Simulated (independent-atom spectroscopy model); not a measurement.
## Data sheet for Fe₃B from an independent-atom model

Density 7.539 g/cm³ (from a DFT-relaxed cell); formula mass 178 g/mol; mass fractions Fe 93.9 %, B 6.1 %.

**X-ray fluorescence.** Simulated primary fluorescence of a thick homogeneous sample (Sherman equation, xraylib cascade cross sections); no secondary enhancement or detector response. Only a fixed set of main lines is modelled (Kα, Kβ; from Sc Lℓ, Lη, Lα, Lβ1-4,6,15, Lγ1-3; from Gd Mα and Mβ, which are rough), and Siegbahn partners within 80 eV are merged at their weighted mean. Lines under 1 keV or 0.3 % are left out.

Conditions: 15 keV photons, incidence 60°, take-off 40° from the surface.

```csv
energy (keV),assignment,relative intensity,depth (μm)
6.400,"Fe Kα1,2",100.0,8.0
7.058,"Fe Kβ1,3",15.8,9.4
```

The depth is the 1/e sampling depth of each line in this geometry.

**Photoelectron survey.** Peak areas are calculated for a homogeneous solid (computed cross sections, dipole angular factors, TPP-2M paths, tabulated binding energies of the elements, no chemical shifts). The TPP-2M gap parameter is set to 0, which shortens the paths if the solid is an insulator. Listed are full shells bound by more than 14 eV, with kinetic energy above 150 eV and area above 1 % of the strongest (a doublet is listed only if both partners pass the cuts on binding and kinetic energy, and then whole if its stronger partner passes 1 %); Auger lines and the 2s levels of N, O and F are left out, and shallow levels are bands in real solids.

Conditions: photon energy 1486.7 eV, 54.7° between source and analyser.

```
binding energy (eV)  assignment  relative intensity
               52.7       Fe 3p                24.8
               91.3       Fe 3s                11.0
              188.0        B 1s                 2.2
              706.8    Fe 2p3/2               100.0
              719.9    Fe 2p1/2                51.2
              844.6       Fe 2s                38.1
```

**Photon attenuation.** Mixture-rule values, computed from tabulated elemental coefficients (Elam et al. 2002): photoabsorption, coherent and incoherent scattering.

```tsv
hν (keV)	μ/ρ (cm²/g)	half-value layer (mm)	photo (%)	coherent (%)	incoherent (%)
5	132.0	0.00697	98.2	1.7	0.0
9.63	177.4	0.00518	99.3	0.7	0.0
15	53.66	0.0171	98.5	1.3	0.2
50	1.849	0.497	86.3	6.4	7.4
74.5	0.6690	1.37	70.9	8.9	20.1
140.5	0.2083	4.41	32.3	9.1	58.6
145	0.2002	4.59	30.5	8.9	60.5
150	0.1921	4.79	28.7	8.7	62.6
300	0.1092	8.42	6.3	4.1	89.7
661.7	0.07334	12.5	1.1	1.3	97.6
```

**Electron mean free paths.** Calculated: TPP-2M for λ, Dirac partial waves of free atoms for elastic scattering, and the effective attenuation length L = λ(1 − 0.738 ω), ω being the single-scattering albedo. The TPP-2M gap parameter is set to 0, which shortens the paths if the solid is an insulator. Both formulas are extrapolated above 2 keV.

TPP-2M valence count per formula unit: 27; free-electron plasmon energy 30.8 eV.

```
energy (eV)  inelastic λ (nm)  elastic (nm)  transport (nm)  albedo  attenuation length (nm)
        300             0.734         0.346            1.01   0.421                    0.506
        700              1.29         0.557            2.68   0.324                    0.978
       1000              1.67         0.686            4.29   0.280                     1.32
       1400              2.16         0.839            6.85   0.239                     1.77
       5000              5.98          1.93            46.5   0.114                     5.48
       5170              6.15          1.97            49.1   0.111                     5.64
       5460              6.43          2.06            53.6   0.107                     5.92
      10000              10.7          3.21             143   0.070                     10.1
```
